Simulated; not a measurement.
This script for the program's Python interface starts 4 runs on BaBiO3, space group Pm-3m. What input does the engine get in each?

`babio3_drho.py`
```python
"""Density difference of BaBiO3 against its sublattices."""

import dft as az
import numpy as np

FILLING = "fermi_dirac"
SIGMA = 0.1
CUTOFF_EV = 460
KMESH = (5, 5, 5)

vectors0 = np.array([
    [4.428113, 0.0, 0.0],
    [0.0, 4.428113, 0.0],
    [0.0, 0.0, 4.428113],
])
sites = [
    ("Ba", (0.5, 0.5, 0.5)),
    ("Bi", (0.0, 0.0, 0.0)),
    ("O", (0.0, 0.5, 0.0)),
    ("O", (0.5, 0.0, 0.0)),
    ("O", (0.0, 0.0, 0.5)),
]


def build(cell):
    crystal = az.Crystal(lattice=az.Lattice.of(cell))
    for symbol, position in sites:
        crystal = crystal.atom(symbol, position)
    return crystal

# same cell, cutoff and mesh for the crystal and its parts
def solve(crystal):
    return (
        crystal.calculation()
        .functional(az.Functional.LDA)
        .occupations(FILLING, width=SIGMA)
        .basis(CUTOFF_EV, grid_basis="typed")
        .kpoints(*KMESH)
        .density()
        .run(threads=1)
    )


whole = solve(build(vectors0))
difference = whole.density().channels[0].density_e_per_ang3.copy()
binding = whole.report["free_energy_ev"]
for element in ["Ba", "Bi", "O"]:
    part = az.Crystal(lattice=az.Lattice.of(vectors0))
    for symbol, position in sites:
        if symbol == element:
            part = part.atom(symbol, position)
    alone = solve(part)
    difference -= alone.density().channels[0].density_e_per_ang3
    binding -= alone.report["free_energy_ev"]
    print(f"{element} sublattice: {alone.report['n_electrons']:g} electrons, {alone.report['n_iterations']} iterations")

voxel = abs(np.linalg.det(vectors0)) / difference.size
print(f"energy of the crystal less its unpolarised sublattices: {binding / len(sites):.4f} eV/atom")
print(f"net charge of the difference {difference.sum() * voxel:.5f} e, charge rearranged {0.5 * np.abs(difference).sum() * voxel:.3f} e")
print(f"extremes {difference.min():.4f} and {difference.max():.4f} e/A^3")
for (symbol, position) in sites:
    index = tuple(int(round(p * n)) % n for p, n in zip(position, difference.shape))
    print(f"  change of the pseudo-density at the grid point nearest {symbol}: {difference[index]:+.4f} e/A^3")
profile = difference.mean(axis=(0, 1))
print("planar mean along the third vector:", np.round(profile[:: max(len(profile) // 12, 1)], 4))
```

Run 1:
```yaml
crystal:
  lattice:
    - [4.428113, 0.0, 0.0]
    - [0.0, 4.428113, 0.0]
    - [0.0, 0.0, 4.428113]
  atoms:
    - { symbol: Ba, position: [0.5, 0.5, 0.5] }
    - { symbol: Bi, position: [0.0, 0.0, 0.0] }
    - { symbol: O, position: [0.0, 0.5, 0.0] }
    - { symbol: O, position: [0.5, 0.0, 0.0] }
    - { symbol: O, position: [0.0, 0.0, 0.5] }
basis:
  ecutwfc: 460.0
  fft_grid_basis: typed
kpoints:
  mp_grid:
    grid: [5, 5, 5]
hamiltonian:
  xc: lda
scf:
  occupations:
    method: fermi_dirac
    width: 0.1
output:
  write_density: true
```

Run 2, against run 1:
```diff
-    - { symbol: Bi, position: [0.0, 0.0, 0.0] }
-    - { symbol: O, position: [0.0, 0.5, 0.0] }
-    - { symbol: O, position: [0.5, 0.0, 0.0] }
-    - { symbol: O, position: [0.0, 0.0, 0.5] }
```

Run 3, against run 1:
```diff
-    - { symbol: Ba, position: [0.5, 0.5, 0.5] }
-    - { symbol: O, position: [0.0, 0.5, 0.0] }
-    - { symbol: O, position: [0.5, 0.0, 0.0] }
-    - { symbol: O, position: [0.0, 0.0, 0.5] }
```

Run 4, against run 1:
```diff
-    - { symbol: Ba, position: [0.5, 0.5, 0.5] }
-    - { symbol: Bi, position: [0.0, 0.0, 0.0] }
```

Running `python babio3_drho.py` prints:
```text
Ba sublattice: 10 electrons, 6 iterations
Bi sublattice: 15 electrons, 6 iterations
O sublattice: 18 electrons, 7 iterations
energy of the crystal less its unpolarised sublattices: -5.2458 eV/atom
net charge of the difference -0.00000 e, charge rearranged 1.348 e
extremes -0.1563 and 0.2461 e/A^3
  change of the pseudo-density at the grid point nearest Ba: -0.0119 e/A^3
  change of the pseudo-density at the grid point nearest Bi: +0.0432 e/A^3
  change of the pseudo-density at the grid point nearest O: +0.0020 e/A^3
  change of the pseudo-density at the grid point nearest O: +0.0020 e/A^3
  change of the pseudo-density at the grid point nearest O: +0.0020 e/A^3
planar mean along the third vector: [ 0.0152  0.0174  0.0016 -0.0142 -0.0168 -0.0099 -0.0007  0.007   0.0162
  0.007  -0.0007 -0.0099 -0.0168 -0.0142  0.0016  0.0174]
```

Notes:
- The cell holds an odd number of electrons and is run without spin, so a magnetic state may lie lower.
- Spin-orbit coupling, which matters for elements this heavy, is left out.
- Grid values close to the nuclei reflect the PAW or pseudopotential construction, not the all-electron fields.
- The structure comes from a database of computed cells and needn't be a stable or known phase.
- Charge moved counts every rearrangement, bonding and polarisation too, and is no transfer between atoms; the bare sublattices are artificial references. Values near the nuclei depend on the potentials.
- Finished in 3.2 s on 1 thread of Arm Neoverse V2, with other jobs on the host, peak memory 0.4 GiB.
